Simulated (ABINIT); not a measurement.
TePd:

```
CELL_PARAMETERS angstrom
4.15210 0.00000 0.00000
-2.07605 3.59582 0.00000
0.00000 0.00000 5.67190
ATOMIC_POSITIONS crystal
Te 0.66667 0.33333 0.75000
Te 0.33333 0.66667 0.25000
Pd 0.00000 0.00000 0.50000
Pd 0.00000 0.00000 0.00000
```

Base run:

```yaml
Program: ABINIT 10.8.3 (patched build)
Functional: PBEsol
Potentials_or_basis: PseudoDojo NC SR PBEsol v0.4.1 standard
Cutoff: 1007 eV
k_mesh: 5 × 5 × 4
Occupations: fermi-dirac, width 0.05 eV
Spin: no spin polarisation
```

Its results: band gap on the k mesh none (metal or under the smearing width); pressure -1.0 GPa.

Q: The run is repeated on the same cell with these changes: functional from PBEsol to LDA; potentials or basis from PseudoDojo NC SR PBEsol v0.4.1 standard to PseudoDojo NC SR LDA v0.4 stringent; cutoff from 1007 eV to 1061 eV; valence electrons from 68 to 84. What comes out?

A: Band gap on the k mesh none (metal or under the smearing width); pressure -16.8 GPa.

Caveats: so large a pressure means that the cell lies far from this level's equilibrium, or that cutoff or potentials fall short (some runs).

Not every run made on this cell is shown here.

Wall times with 4 atoms in the input: PBEsol single point, 39 s on 4 MPI ranks of Arm Neoverse V2; LDA single point, 3.9 min on one thread of Arm Neoverse V1. Launch command of the longer: `abinit run.abi > log 2>&1`. The times give a sense of scale, and aren't a controlled comparison. The hosts were shared with other jobs, which can slow a run.
